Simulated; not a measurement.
The cell is COD entry 2310239, as deposited and not checked against the literature; nothing was relaxed.

NbRu$_{3}$: DFT, PBE, PAW with the program's default frozen-core files, scalar-relativistic.

Command: `dft run input.yaml --threads 1 --pin off --max-ram 3072MiB --backend cpu --events-out ev --progress --plain --runs-dir out` The run took about 32 s on 1 thread of a shared machine.

```yaml
crystal:
  lattice:
    - [3.88, 0.0, 0.0]
    - [0.0, 3.88, 0.0]
    - [0.0, 0.0, 3.88]
  atoms:
    - { symbol: Nb, position: [0.0, 0.0, 0.0] }
    - { symbol: Ru, position: [0.0, 0.5, 0.5] }
    - { symbol: Ru, position: [0.5, 0.0, 0.5] }
    - { symbol: Ru, position: [0.5, 0.5, 0.0] }
kpoints:
  mp_grid: { grid: [9, 9, 9] }
  band_path:
    path:
      - [0.0, 0.0, 0.0]
      - [0.0, 0.5, 0.0]
      - [0.5, 0.5, 0.0]
      - [0.0, 0.0, 0.0]
      - [0.5, 0.5, 0.5]
      - [0.0, 0.5, 0.0]
      - [0.5, 0.5, 0.5]
      - [0.5, 0.5, 0.0]
    npoints: 14
scf:
  occupations: { method: fermi_dirac, width: 0.05 }
hamiltonian:
  xc: pbe
  pseudopotentials: { kind: paw }
output:
  forces: true
  stress: true
  eigenvalues: true
  efg: { contact_densities: true }
  populations: true
  bader: true
  dos: { projected: true, de: 0.2, e_range: [-14, 8] }
  write_density: true
  write_potential: true
  elf: true
  volumetric_format: npy
```

Output:

```
Nb, Ru: output.efg is read without spin–orbit coupling, which moves field gradients at and beside such atoms by some per cent and up to a factor of two; PAW files take it under magnetization.noncollinear and magnetization.spin_orbit
Engine: dft
Pseudopotentials: kind: paw
Pseudopotential: Nb, paw, valence charge 13, recommended cutoff 420 eV (normal)
Pseudopotential: Ru, paw, valence charge 16, recommended cutoff 420 eV (normal)
Functional definition: PBE
  parameter kappa = 0.804
  parameter beta = 0.06672455060314922
  exchange = pbe_x(kappa = kappa, mu = beta*pi^2/3)
  correlation = pbe_c(beta = beta)
Crystal: 4 atoms, lattice volume = 58.411 Å³
Basis set: ecut = 420 eV, 1189 PW (Γ), exchange–correlation on 54×54×54 points (8 copies of the dense FFT grid, shifted against one another)
Bands: 37, of which v1, the nominal top of the filled ones, is band 31 counted from 1 (30 counted from 0)
Symmetry: 48 space group operations
Space group: Pm-3m (ITA 221), of the structure as read, at distance tolerance 3.9e-5 Å
k-points: 35 of 729
Non-local potential: Nb, projectors of the file, l = 0: 3, l = 1: 2, l = 2: 2, l = 3: 1
Non-local potential: Ru, projectors of the file, l = 0: 3, l = 1: 2, l = 2: 2, l = 3: 1
PAW form: soft (Blöchl's): semilocal exchange-correlation on the pseudo side does not see the compensation charge
PAW one-centre angular grid: Nb, 590 points (default); XC on 64 Gauss nodes
PAW one-centre angular grid: Ru, 590 points (default); XC on 64 Gauss nodes
Initial density: superposition of atomic densities (neutral atoms: chi_scale 0, normalization atom), corrected by the library's trained network
Initial wavefunctions: pseudopotential atomic-orbital guess
Functional: x = pbe(κ = 0.804, μ = 0.2195149727645171), c = pbe(β = 0.06672455060314922)
SCF iter   1: F=—  HF=-22188.881611 eV  |F-HF|=—  |Δ(HF+E_count)|=         —  Δρ=5.87e-3  dr2=7.53e-3  ethr=1.77e-3  ⟨swp⟩=5.1  Hψ=4333  notcnv=0
preconditioner: auto → Kerker (q_TF=auto, 2.748 Å⁻¹)  [metal: Δε(μ)=0.019 eV  Ē_g=4.604 eV  σ=0.050 eV  W_gap=0.09  n_scr=18 (ndim 8)  ℏωp=26.2 eV  f_vac=0.000  D(μ)=5.65/eV (n_scr^D=80)]
SCF iter   2: F=—  HF=-22188.882839 eV  |F-HF|=—  |Δ(HF+E_count)|=   1.23e-3  Δρ=3.00e-3  dr2=2.13e-3  ethr=1.23e-5  ⟨swp⟩=2.1  Hψ=2365  notcnv=0  defer=2
SCF iter   3: F=—  HF=-22188.882772 eV  |F-HF|=—  |Δ(HF+E_count)|=   6.76e-5  Δρ=4.04e-4  dr2=5.14e-5  ethr=3.49e-6  ⟨swp⟩=2.1  Hψ=1838  notcnv=0  defer=2
SCF iter   4: F=—  HF=-22188.882727 eV  |F-HF|=—  |Δ(HF+E_count)|=   4.45e-5  Δρ=6.98e-5  dr2=2.46e-6  ethr=8.42e-8  ⟨swp⟩=2.1  Hψ=1909  notcnv=0  defer=2
SCF iter   5: F=—  HF=-22188.882727 eV  |F-HF|=—  |Δ(HF+E_count)|=   5.34e-7  Δρ=2.61e-5  dr2=4.27e-7  ethr=4.03e-9  ⟨swp⟩=2.0  Hψ=2041  notcnv=0  defer=2
SCF iter   6: F=-22188.882727 eV  HF=-22188.882727 eV  |F-HF|=5.19e-9  |Δ(HF+E_count)|=   6.37e-8  Δρ=6.53e-6  dr2=1.95e-8  ethr=1.64e-10  ⟨swp⟩=9.0  Hψ=7840  notcnv=0
SCF 1 converged in 6 iterations: F = -22188.882727 eV  dr2 = 1.95e-8
  greatest PAW one-centre occupation: 0.998 electrons in one spin orbital (limit 2), on the Nb atom at site 0 (counted from 0), in its partial waves of l = 0
NSCF: frozen V_eff on 99 k-points
SCF converged after 6 iterations
Free energy (F): -22188.882727 eV
Harris-Foulkes:  -22188.882727 eV  (|F-HF|=5.19e-9)
Internal energy: -22188.838072 eV  (E = F + TS)
E sigma→0 (E₀):  -22188.860400 eV
Entropy (-TS):   -0.044654 eV (-11.164 meV/atom)
Fermi energy:    21.681171 eV
--- Per-component energies (eV) ---
  E_band       = -245.132053
  E_kinetic    = 1940.974782
  E_local      = -4633.929118  (includes V_loc(G=0)·N_el)
  E_nonlocal   = 1148.739109
  E_hartree    = 1502.504098
  E_xc         = -748.543531
  E_vxc        = -932.389638  (∫ρ·V_xc dr)
  E_paw        = -13455.976569  (= ΣΔE_a)
  E_vpaw       = -773.531147  (= ΣTr[D̂ρ^β])
  E_aug_tail   = -0.000507  (compensation charges beyond the density's cutoff)
  E_ewald      = -7942.606336
  E_smearing   = -0.044654  (= −TS)
  E_closure    = -0.000000  (closes the sum)
  Σ components = -22188.882727   (vs F -22188.882727, Δ=0.00e0)
--- Forces (eV/Å), atoms counted from 1 ---
  atom   1  Nb     0.00000000     0.00000000     0.00000000
  atom   2  Ru     0.00000000    -0.00000000     0.00000000
  atom   3  Ru     0.00000000    -0.00000000    -0.00000000
  atom   4  Ru     0.00000000    -0.00000000    -0.00000000
  max |Σ_I F_I| component: 1.12e-28 eV/Å
--- Stress (GPa, compression-positive) ---
        3.107740       0.000000       0.000000
       -0.000000       3.107740       0.000000
       -0.000000       0.000000       3.107740
  P = ⅓ Tr σ = 3.1077 GPa (31.077 kbar)
--- PAW observables at the nuclei: V_zz in 10²¹ V/m², potentials from the cell's mean, atoms counted from 1 ---
  atom   1  Nb V_zz =    -0.000000   η = 0.0000   by run symmetry: forbidden
            electrostatic potential = -6148.440781 V   contact ρ = 540929.859727 e/Å³
  atom   2  Ru V_zz =    -0.623797   η = 0.0000   by run symmetry: allowed
            electrostatic potential = -6804.217677 V   contact ρ = 719498.714630 e/Å³
  atom   3  Ru V_zz =    -0.623797   η = 0.0000   by run symmetry: allowed
            electrostatic potential = -6804.217677 V   contact ρ = 719498.714630 e/Å³
  atom   4  Ru V_zz =    -0.623797   η = 0.0000   by run symmetry: allowed
            electrostatic potential = -6804.217677 V   contact ρ = 719498.714630 e/Å³
--- Band table (eV; the first three rows and the last of 35) ---
  k-point 0: bands = ["-50.7668", "-50.6311", "-50.6311", "-33.0479", "-21.0085", "-21.0085", "-21.0085", "-20.6254", "-20.6254", "-20.6254", "-20.4356", "-20.4356", "-20.4356", "-9.1126", "-9.1126", "-9.1126", "14.5188", "16.0457", "16.0457", "16.1984", "16.6376", "16.6376", "16.6376", "19.9252", "19.9252", "19.9252", "22.1637", "22.1637", "23.4684", "23.9872", "23.9872", "23.9872", "25.3106", "25.3106", "25.6822", "25.6822", "25.6822"]
  k-point 1: bands = ["-50.7631", "-50.6347", "-50.6310", "-33.0482", "-20.9984", "-20.9984", "-20.9915", "-20.6286", "-20.6286", "-20.6266", "-20.4532", "-20.4425", "-20.4425", "-9.1230", "-9.1152", "-9.1152", "14.6917", "16.1621", "16.1787", "16.3116", "16.7125", "16.7620", "16.7620", "19.7941", "20.0145", "20.0145", "22.0178", "22.1933", "23.2875", "23.2875", "23.3107", "23.9877", "24.7464", "25.1697", "25.2153", "25.2153", "25.4977"]
  k-point 2: bands = ["-50.7528", "-50.6449", "-50.6309", "-33.0489", "-20.9704", "-20.9704", "-20.9425", "-20.6394", "-20.6394", "-20.6298", "-20.5038", "-20.4599", "-20.4599", "-9.1494", "-9.1220", "-9.1220", "15.1854", "16.4649", "16.5532", "16.6387", "16.9325", "17.1305", "17.1305", "19.4355", "20.2672", "20.2672", "21.6205", "22.0489", "22.0489", "22.2561", "22.8543", "23.4854", "23.9890", "24.4525", "24.4525", "24.8486", "24.9242"]
  k-point 34: bands = ["-50.6782", "-50.6741", "-50.6741", "-33.0448", "-21.1935", "-20.9394", "-20.9394", "-20.9393", "-20.4823", "-20.4823", "-20.4361", "-20.4361", "-20.4350", "-9.1415", "-9.1369", "-9.1369", "16.4053", "16.4640", "16.4640", "16.7302", "19.3822", "19.3822", "19.5205", "19.7164", "19.8881", "19.8881", "20.2545", "20.2545", "22.2812", "22.4561", "22.4561", "22.9878", "23.5229", "24.0362", "24.0362", "25.0962", "25.0962"]
--- Löwdin populations: 4 sites ---
  site symbol       q [e]
     0     Nb     12.8612
     1     Ru     15.9420
     2     Ru     15.9420
     3     Ru     15.9420
  spilling = 0.005127 (of n_electrons = 61.000000)
--- Bader charges: 4 sites ---
  site symbol  charge [e]  shift [e]
     0     Nb      1.2518     0.0006
     1     Ru     -0.4173     0.0002
     2     Ru     -0.4173     0.0002
     3     Ru     -0.4173     0.0002
  estimated error of the sums over rays = 4.5e-4 e
```

populations.tsv:

```
# site	symbol	l	j	q
# orbitals = lowdin
# n_electrons = 61.000000
# spilling = 0.005127
0	Nb	0_4S	-	1.916340
0	Nb	0_5S	-	0.765748
0	Nb	1_4P	-	5.986316
0	Nb	2_4D	-	4.192825
1	Ru	0_4S	-	1.950746
1	Ru	0_5S	-	0.757994
1	Ru	1_4P	-	5.989717
1	Ru	2_4D	-	7.243559
2	Ru	0_4S	-	1.950746
2	Ru	0_5S	-	0.757994
2	Ru	1_4P	-	5.989717
2	Ru	2_4D	-	7.243559
3	Ru	0_4S	-	1.950746
3	Ru	0_5S	-	0.757994
3	Ru	1_4P	-	5.989717
3	Ru	2_4D	-	7.243559
```

bader_charges.tsv:

```
# site	symbol	x_ang	y_ang	z_ang	partial_charge_e	electrons	volume_ang3	relative_density_drop	shared_charge_e	partial_wave_shift_e
# quadrature_error_electrons = 4.5e-4
0	Nb	0.0000	0.0000	0.0000	1.25181	39.74819	12.22	-	1.25181	0.00060
1	Ru	0.0000	1.9400	1.9400	-0.41726	44.41726	15.40	-	-0.41726	0.00020
2	Ru	1.9400	0.0000	1.9400	-0.41727	44.41727	15.40	-	-0.41727	0.00020
3	Ru	1.9400	1.9400	0.0000	-0.41727	44.41727	15.40	-	-0.41727	0.00020
```

Spin polarisation is left out, and whether a magnetic state lies lower isn't shown here.
